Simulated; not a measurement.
## ZrP$_{2}$H$_{2}$O$_{6}$ single point

The input, for the program (plane waves, PAW):

```yaml
crystal:
  lattice:
    - [5.430196, 0.0, 0.0]
    - [-2.715098, 4.702692, 0.0]
    - [0.0, 0.0, 5.591559]
  atoms:
    - { symbol: P, position: [0.3333, 0.6667, 0.298] }
    - { symbol: P, position: [0.6667, 0.3333, 0.702] }
    - { symbol: Zr, position: [0.0, 0.0, 0.0] }
    - { symbol: H, position: [0.3333, 0.6667, 0.554] }
    - { symbol: H, position: [0.6667, 0.3333, 0.446] }
    - { symbol: O, position: [0.18, 0.82, 0.214] }
    - { symbol: O, position: [0.18, 0.36, 0.214] }
    - { symbol: O, position: [0.64, 0.82, 0.214] }
    - { symbol: O, position: [0.82, 0.18, 0.786] }
    - { symbol: O, position: [0.82, 0.64, 0.786] }
    - { symbol: O, position: [0.36, 0.18, 0.786] }
  symmetry: { tolerance: 0.0003 }
kpoints:
  mp_grid: { grid: [6, 6, 5], shift: [0, 0, 0] }
magnetization:
  spin_polarized: false
scf:
  occupations: { method: fermi_dirac }
  lower_state_search: "off"
  max_iter: 200
hamiltonian:
  pseudopotentials: { kind: paw }
  xc: pbe
basis:
  ecutwfc: 420
  fft_grid_basis: typed
output:
  forces: true
  stress: true
  eigenvalues: true
  bader: true
  populations: true
  elf: true
  write_potential: true
  volumetric_format: npy
  dos:
    e_range: [-12, 8]
    de: 0.05
    projected: { site_lists: { H: [H], O: [O], P: [P], Zr: [Zr] } }
checkpoint:
  read: saved_state
```

The saved state is an earlier solution for the same cell, perhaps on another mesh. 

Parts of the output:

```
Warning: the atoms were moved onto the symmetric positions of the space group found under crystal.symmetry.tolerance 3.0e-4 (fractional; no operation is sought that the atoms, as they stand in a round, miss by more than twice it, and no atom is moved by as much as it), and the run uses the moved positions.
Pseudopotentials: kind: paw
Pseudopotential: P, paw, valence charge 5, recommended cutoff 420 eV (normal), P.paw
Pseudopotential: Zr, paw, valence charge 12, recommended cutoff 420 eV (normal), Zr.paw
Pseudopotential: H, paw, valence charge 1, recommended cutoff 420 eV (normal), H.paw
Pseudopotential: O, paw, valence charge 6, recommended cutoff 420 eV (normal), O.paw
Functional definition: PBE
  exchange = pbe_x(kappa = kappa, mu = beta*pi^2/3)
  correlation = pbe_c(beta = beta)
Crystal: 11 atoms, lattice volume = 142.789 Å³
Basis set: ecut = 420 eV, 2797 PW (Γ), exchange–correlation on 80×80×80 points (8 copies of the dense FFT grid, shifted against one another)
Bands: 41, of which v1, the nominal top of the filled ones, is band 30 counted from 1 (29 counted from 0)
Symmetry: 12 space group operations
Space group: P-3m1 (ITA 164), of the structure as read, at distance tolerance 1.6e-3 Å
k-points: 27 of 180
Initial density: read from a saved state, or passed on in memory by an earlier SCF of this step, an earlier step, the calling program or the single point that the run made first
Functional: x = pbe(κ = 0.804, μ = 0.2195), c = pbe(β = 0.0667)
SCF iter   1: F=—  Δρ=5.21e-4  dr2=1.32e-4
SCF iter   2: F=—  Δρ=2.58e-4  dr2=3.60e-5
SCF iter   3: F=—  Δρ=8.03e-5  dr2=7.74e-6
SCF iter   4: F=—  Δρ=2.25e-5  dr2=6.67e-7
SCF iter   5: F=-9140.0425 eV  Δρ=4.13e-6  dr2=1.76e-8
Free energy (F): -9140.0425 eV
Harris-Foulkes:  -9140.0425 eV  (|F-HF|=1.00e-7)
Internal energy: -9140.0425 eV  (E = F + TS)
E sigma→0 (E₀):  -9140.0425 eV
Fermi energy:    5.2326 eV
--- Per-component energies (eV) ---
  E_band       = -423.8848
  E_kinetic    = 1581.7265
  E_local      = -4378.1981  (includes V_loc(G=0)·N_el)
  E_nonlocal   = 429.0766
  E_hartree    = 1581.9201
  E_xc         = -750.5467
  E_vxc        = -906.9588  (∫ρ·V_xc dr)
  E_paw        = -5044.3265  (= ΣΔE_a)
  E_vpaw       = -313.3855  (= ΣTr[D̂ρ^β])
  E_aug_tail   = 0.0127  (compensation charges beyond the density's cutoff)
  E_ewald      = -2559.7070
  E_smearing   =  0.0000  (= −TS)
--- Forces (eV/Å), atoms counted from 1 ---
  atom   1  P      0.0000     0.0000     0.7230
  atom   2  P      0.0000     0.0000    -0.7230
  atom   3  Zr     0.0000     0.0000     0.0000
  atom   4  H      0.0000     0.0000    -0.5797
  atom   5  H      0.0000     0.0000     0.5797
  atom   6  O     -0.7602     0.4389    -0.0468
  atom   7  O      0.0000    -0.8778    -0.0468
  atom   8  O      0.7602     0.4389    -0.0468
  atom   9  O      0.7602    -0.4389     0.0468
  atom  10  O      0.0000     0.8778     0.0468
  atom  11  O     -0.7602    -0.4389     0.0468
--- Stress (GPa, compression-positive) ---
        6.6354       0.0000       0.0000
        0.0000       6.6354       0.0000
        0.0000       0.0000      -0.0213
  P = ⅓ Tr σ = 4.4165 GPa (44.165 kbar)
--- Bader charges: 11 sites ---
  site symbol  charge [e]  shift [e]
     0      P      3.5400     0.0074
     1      P      3.5401     0.0074
     2     Zr      2.7499     0.0010
     3      H     -0.4797     0.0006
     4      H     -0.4797     0.0006
     5      O     -1.4784     0.0021
     6      O     -1.4784     0.0021
     7      O     -1.4784     0.0021
     8      O     -1.4784     0.0021
     9      O     -1.4784     0.0021
    10      O     -1.4784     0.0021
```

Origin: a database entry at a rescaled volume.

Run time: the run behind this (11 atoms in its input) took 1.7 min (wall time) on one thread (processor not recorded). The program was a development build.
